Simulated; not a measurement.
Input and command of a calculation (plane waves; scalar-relativistic PAW potentials unless the input names others):

```yaml
crystal:
  lattice:
    - [0.0, 2.128165695, 3.3228703233]
    - [1.2294724875, 0.0, 3.3228703233]
    - [1.2294724875, 2.128165695, 0.0]
  atoms:
    - { symbol: c, position: [0.1666997085, 0.8333002915, 0.1666997085] }
    - { symbol: C, position: [0.8333002915, 0.1666997085, 0.8333002915] }
basis:
  ecutwfc: 420
kpoints:
  mp_grid: { grid: [18, 18, 18] }
hamiltonian:
  xc: pbesol
  dispersion: d3bj
scf:
  occupations: { method: gaussian, width: 0.02 }
  max_iter: 60
output:
  forces: true
  eigenvalues: true
  stress: true
```

```bash
dft run input.yaml --threads 1 --pin off --max-ram 3072MiB --backend cpu --events-out ev --progress --plain --runs-dir out
```

Problem. Will this input run?

Solution. The program refuses it, because of an unknown element (crystal.atoms[0].symbol: "C" → "c"). With the sound run's settings it is accepted.

Abridged log:
```
Error: YAML parse error: error: line 7 column 17: `c` is not an element symbol (H … Og, case-exact)
 --> <input>:7:17
  |
5 |     - [1.2294724875, 2.128165695, 0.0]
6 |   atoms:
7 |     - { symbol: c, position: [0.1666997085, 0.8333002915, 0.1666997085] }
  |                 ^ `c` is not an element symbol (H … Og, case-exact)
8 |     - { symbol: C, position: [0.8333002915, 0.1666997085, 0.8333002915] }
9 | basis:
  |
```